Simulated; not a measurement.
Method: DFT PBE, scalar-relativistic, plane waves, PAW. Settings: cutoff 420 eV, Γ-centred meshes spaced at most about 0.3 Å⁻¹, and about 0.25 Å⁻¹ or finer for metals (2π included), Gaussian smearing. Spin is collinear.

All energies are static (0 K, no zero-point motion).

Task: Which of these relaxed structures of MnGa₄ is the lowest in energy?
A.
(parallel moments up to 4.2 μB)
```
Mn Ga
1.0
     6.03400    0.00000    0.00000
     0.00000    6.03400    0.00000
     0.00000    0.00000    2.83878
Mn Ga
1 4
Direct
  0.00000 0.00000 0.00000
  0.79802 0.50000 0.00000
  0.20197 0.50000 0.00000
  0.50000 0.79802 0.00000
  0.50000 0.20197 0.00000
```

B.
(parallel moments up to 2.6 μB)
```
Mn Ga
1.0
     4.00662    0.00000    0.00000
    -2.00331    3.46983    0.00000
     0.00000    0.00000    7.32155
Mn Ga
1 4
Direct
  0.00000 0.00000 0.00000
  0.33333 0.66667 0.14207
  0.66667 0.33333 0.85793
  0.00000 0.00000 0.33474
  0.00000 0.00000 0.66526
```

C.
(parallel moments up to 3.9 μB)
```
Mn Ga
1.0
     5.52288    0.00000    0.00000
    -2.76144    4.78295    0.00000
     0.00000    0.00000    4.91028
Mn Ga
1 4
Cartesian
  0.0000 0.0000 0.0000
  0.0000 0.0000 2.4551
  2.7614 0.0000 2.4551
  -1.3807 2.3915 2.4551
  1.3807 2.3915 2.4551
```

Result: B. The next of these, A, lies 0.31 eV/atom higher. Forms: B P-3m1; A P4/mmm; C P6/mmm. Counting all near atoms (those within 1.25 times the shortest distance at each site; a plus sign parts nearer from farther groups; a slash parts the counts of unlike sites): B has Mn 8, Ga 2+3/6+3; A has Mn 2+8, Ga 3+2; C has Mn 2, Ga 6/2+6. All come from invented guesses. The lowest form computed isn't among them: it has space group Im-3m (No. 229), 17.5 Å³/atom, is reached from a Materials Project cell and lies 275 meV/atom below the best shown. Even the lowest of the cells shown lies +0.11 eV/atom against the elements.

Another magnetic order may lie lower. Cells relaxed within their symmetry can be saddle points. Some candidate types were left out of the draw beforehand, so a known form may be missing.
